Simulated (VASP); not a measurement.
AlIr:

```
CELL_PARAMETERS angstrom
2.99455 0.00000 0.00000
0.00000 2.99455 0.00000
0.00000 0.00000 2.99455
ATOMIC_POSITIONS crystal
Ir 0.50000 0.50000 0.50000
Al 0.00000 0.00000 0.00000
```

The cell comes from a database or a generator and needn't be the stable form of this composition.

| Item | Value |
| --- | --- |
| Program | VASP 6.6.1 |
| Task | single point |
| Functional | PBEsol |
| Potentials or basis | VASP PAW PBE potentials, release 64 (Ir, Al) |
| Cutoff | 520 eV |
| k mesh | 9 × 9 × 9 |
| Occupations | fermi-dirac, width 0.05 eV |
| Spin | no spin polarisation |

On this cell: pressure -1.1 GPa; largest force zero by symmetry; band gap on the k mesh none (metal or under the smearing width).

The same run follows on a disturbed copy (atoms moved at random, drawn with an rms of 0.05 Å):

```
CELL_PARAMETERS angstrom
2.99455 0.00000 0.00000
0.00000 2.99455 0.00000
0.00000 0.00000 2.99455
ATOMIC_POSITIONS crystal
Ir 0.51315 0.50354 0.48606
Al 0.01366 0.99960 0.00045
```

Q: What does the disturbed cell give?

A: The energy (extrapolated to zero smearing) moves by +3.7 meV/atom; pressure -0.9 GPa; largest force 0.329 eV/Å; band gap on the k mesh none (metal or under the smearing width).

Forces on the atoms (eV/Å):
```
Ir   0.011 -0.087  0.317
Al  -0.011  0.087 -0.317
```

Stress tensor (GPa, compression positive):
```
-0.88  0.00  0.01
 0.00 -0.89 -0.10
 0.01 -0.10 -0.98
```

Caveats: the PAW data sets were made with another functional, which shifts forces and pressure a little.

Cost: of two timed runs behind this (PBEsol single point; inputs of 2 atoms), the shorter took 7.5 s of wall time and the longer 50 s, on one MPI rank of Intel Xeon Platinum 8488C (Sapphire Rapids). Launch command: `mpirun -np 1 vasp_std > vasp.out`. The hosts were shared, so the times are rough.
